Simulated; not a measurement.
Crystal: MnIr.

```
Ir Mn
1.0
     1.32460    0.76476    4.23986
    -1.32460    0.76476    4.23986
     0.00000   -1.52951    4.23986
Ir Mn
1 1
Direct
  0.00000 0.00000 0.00000
  0.50000 0.50000 0.50000
```

The cell comes from a database or a generator and needn't be the stable form of this composition.

Base run:

| Quantity | Value |
| --- | --- |
| Program | unnamed code |
| Functional | LDA |
| Potentials or basis | all-electron LAPW, scalar-relativistic |
| Cutoff | 300 eV (chosen from the basis error) |
| Basis error allowed | 0.001 eV/atom |
| k mesh | 12 × 12 × 12 |
| Occupations | fermi-dirac, width 0.05 eV |
| Spin | collinear spin, ferromagnetic start |
| Starting moments | [0.6, 4.0] μB |

Its results: pressure -17.0 GPa; net moment 0.66 μB per cell; site moments Ir -0.04; Mn +0.70 μB.

**Question.** The run is repeated on the same cell with these changes: functional from LDA to PBE. What comes out?

**Answer.** Pressure 3.6 GPa; net moment 1.31 μB per cell; site moments Ir -0.06; Mn +1.37 μB.

PBE binds less tightly than LDA, so the same cell stands under more pressure.

Caveats: the moment fell far below its start of 4 μB, so a state of higher moment may lie lower in energy (some runs).

Wall-clock times with 2 atoms in the input: PBE band structure, 1.7 min; LDA band structure, 2.1 min. They ran on 2 threads of Intel Xeon at 2.7 GHz. Launch command: `dft run input.yaml --threads 2 --pin off --max-ram 6144MiB --backend cpu --events-out ev --progress --plain --runs-dir out`. Each time covers all that its run computed. The hosts were shared, and the program was a development build.
